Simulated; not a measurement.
HgS:

```
Hg S
1.0
     0.00000    2.92585    2.92585
     2.92585    0.00000    2.92585
     2.92585    2.92585    0.00000
Hg S
1 1
Direct
  0.00000 0.00000 0.00000
  0.75000 0.75000 0.75000
```

Measurements of this composition are mostly on another form, of space group No. 152.

```yaml
Program: an electronic-structure code
Task: relaxation of cell and atoms
Functional: PBE
Dispersion: D3(BJ)
Potentials_or_basis: built-in PAW
Cutoff: "420 eV (not typed: the program's choice for these potentials)"
k_mesh: 8 × 8 × 8
Occupations: fermi-dirac, width 0.05 eV
Spin: no spin polarisation
```

At the start: volume 25.05 Å³/atom.

Q: How do energy, volume and symmetry change on relaxing?

A: It ends after 3 steps and the volume is 25.87 Å³/atom (+3.3 %); space group F-43m (No. 216, to 0.05 Å).

The path:
```csv
step,energy change (eV),largest force (eV/Å),volume (Å³)
1,0.0000,0.0000,50.09
2,-0.0094,0.0000,51.73
3,-0.0097,0.0000,51.73
```

Final structure:
```xyz
2
Lattice="0.0000 2.9574 2.9574 2.9574 0.0000 2.9574 2.9574 2.9574 0.0000" Properties=species:S:1:pos:R:3 pbc="T T T"
Hg    0.0000    0.0000    0.0000
S     4.4361    4.4361    4.4361
```

Caveat: the plane-wave basis is chosen anew once the cell has moved, so the energies of steps on either side of that aren't comparable.

The PBE+D3(BJ) cell relaxation behind this (2 atoms in its input) needed 7.2 s on 2 threads of Intel Xeon at 2.5 GHz (Skylake/Cascade Lake), with a peak memory of 0.36 GiB. Command: `dft run input.yaml --threads 2 --pin off --max-ram 5632MiB --backend cpu --events-out ev --progress --plain --runs-dir out`. The host was shared, so the time is rough. The program was a development build.
